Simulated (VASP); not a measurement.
Set up this calculation in VASP 6.6.1, as the native input.

```
Task                   : single point
Functional             : PBE
Potentials or basis    : VASP PAW PBE potentials, release 64 (Al, As)
Cutoff                 : 520 eV
k mesh                 : 9 × 9 × 4
Occupations            : gaussian, width 0.02 eV
Spin                   : no spin polarisation
Dipole correction      : no
Further INCAR settings : ALGO = Normal; EDIFF = 1e-06; NBANDS = 16
```

The structure of AlAs lies in POSCAR:

```
AlAs
1.0
    4.0417012717      0.0000000000      0.0000000000
   -2.0208506358      3.5002159758      0.0000000000
    0.0000000000      0.0000000000      6.6409346423
Al As
2 2
Direct
    0.3333333333      0.6666666667      0.0006908805
    0.6666666667      0.3333333333      0.5006908805
    0.3333333333      0.6666666667      0.3753091195
    0.6666666667      0.3333333333      0.8753091195
```

Measurements of this composition are mostly on another form, of space group No. 216.

These files were run (other wordings do the same):

INCAR

```
PREC = Accurate
ENCUT = 520
EDIFF = 1E-6
ISMEAR = 0
SIGMA = 0.02
LREAL = F
LASPH = T
NELM = 100
ALGO = Normal
ISIF = 2
LWAVE = F
LCHARG = F
GGA = PE
NBANDS = 16
```

KPOINTS

```
regular mesh
0
Gamma
  9 9 4
```

Potentials or basis: VASP PAW PBE potentials, release 64 (Al, As).

Command:

```bash
$ cat potpaw_PBE.64/Al/POTCAR potpaw_PBE.64/As/POTCAR > POTCAR
$ mpirun -np 1 vasp_std > vasp.out
```

Results of the run:

The pressure is 0.2 GPa and the band gap on the k mesh is 1.69 eV, direct.

Caveat: an odd mesh through Γ misses points on the zone boundary, where band edges often lie.

Wall time 32 s on 1 thread of Intel(R) Xeon(R) 6975P-C (Granite Rapids) (shared host), peak memory 0.22 GiB.
